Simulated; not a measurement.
The system is Ba2NF.

```
Ba F N
1.0
     4.10820    0.00000    0.00000
     0.00000    4.10820    0.00000
     0.00000    0.00000    5.59876
Ba F N
2 1 1
Direct
  0.50000 0.50000 0.50000
  0.00000 0.00000 0.00000
  0.50000 0.50000 0.00000
  0.00000 0.00000 0.50000
```

The cell comes from a database or a generator and needn't be the stable form of this composition.

Base run:

- Program: an electronic-structure code
- Functional: revPBE
- Potentials or basis: built-in PAW
- Cutoff: 420 eV (not typed: the program's choice for these potentials)
- k mesh: 5 × 5 × 4
- Occupations: fermi-dirac, width 0.05 eV
- Spin: no spin polarisation

Its results: band gap on the k mesh none (metal or under the smearing width); pressure 0.7 GPa.

Question: The run is repeated on the same cell with these changes: functional from revPBE to r2SCAN; cutoff from 420 eV (not typed: the program's choice for these potentials) to 500 eV (not typed: the program's choice for these potentials). What comes out?

Answer: Band gap on the k mesh none (metal or under the smearing width); pressure -2.0 GPa.

Caveats: spin-orbit coupling is left out, which moves the levels of the heavy elements; the PAW data sets come from PBE, with cores solved anew for the run's functional, which leaves a small shift of forces and pressure.

Wall time of the runs with 4 atoms in the input: revPBE band structure, 4.3 s; r2SCAN band structure, 9.6 s. They ran on 2 threads of Arm Neoverse V2. Launch command: `dft run input.yaml --threads 2 --pin off --max-ram 5632MiB --backend cpu --events-out ev --progress --plain --runs-dir out`. This isn't a like-for-like benchmark. The hosts were shared with other jobs. The program was a development build.
